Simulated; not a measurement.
**CsCaH3: structures and electrostatics**

The calculation used an electronic-structure code, DFT PBE, scalar-relativistic, plane waves, PAW. All cells share a 420 eV cutoff and Γ-centred k meshes spaced at most 0.3 Å⁻¹ (0.19 for metals, 2π included).

Temperature and zero-point effects are left out. The comparison covers the computed candidates alone.   Against the elements the lowest lies at -0.39 eV/atom.

3 of the 4 relaxed structures, chosen for unlike contacts. Contacts of a pair count up to 1.25 times its shortest distance.

```csv
cell,type or group,contacts,shortest Cs–H (Å),V (Å³/atom),gap on mesh (eV)
A,Pm-3m,Cs: 6 Cs + 8 Ca + 12 H; Ca: 8 Cs + 6 Ca + 6 H; H: 4 Cs + 2 Ca,3.27,19.74,3.16
B,P4mm,Cs: 4 Cs + 8 Ca + 5 H; Ca: 8 Cs + 4 Ca + 4 H; H: 1.7 Cs + 1.3 Ca,2.75,22.04,1.65
C,P2_1/m,Cs: 6 Cs + 3 Ca + 7 H; Ca: 3 Cs + 2 Ca + 6 H; H: 2.3 Cs + 2 Ca,3.00,21.99,3.07
```

Ewald sums with the formal charges Cs +1, Ca +2, H -1 on these cells give, over the lowest: A 0.00, C 0.12, B 0.43 eV/atom.

Problem. Does density functional theory give the same order, and if not, why?

Solution. It gives A (Pm-3m) 0, C (P2_1/m) 77, B (P4mm) 237 meV/atom. Both put A first.

Time and hardware: 12 of the runs behind this took 4 s to 2 min of wall time each (median 10 s), on one thread of various Arm Neoverse and Intel Xeon processors (where recorded). Some hosts were shared, and the program was a development build.
